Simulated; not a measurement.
Structure optimisation: hafnium, hcp

Level of theory: DFT, PBE, plane waves (420 eV) with PAW, scalar-relativistic.

k-point mesh 11×11×6, Fermi-Dirac smearing 0.1 eV, no spin polarisation. Cell and atoms relax.

Starting structure:

```
Hf
1.0
     3.19670    0.00000    0.00000
    -1.59835    2.76842    0.00000
     0.00000    0.00000    5.05780
Hf
2
Direct
  0.33333 0.66667 0.25000
  0.66667 0.33333 0.75000
```

Problem. The pressure at the start is 0.9 GPa. By how much does the volume change?

Solution. From 22.38 to 22.56 Å³ per atom, 0.8 %. The final cell has a = 3.205 Å, c = 5.074 Å (c/a = 1.583).

Problem. How much energy does the relaxation gain?

Solution. 0.5 meV per atom.

The PBE relaxation behind this (2 atoms in its input) needed 19 s (wall time) on one thread (processor not recorded). The program was a development build.
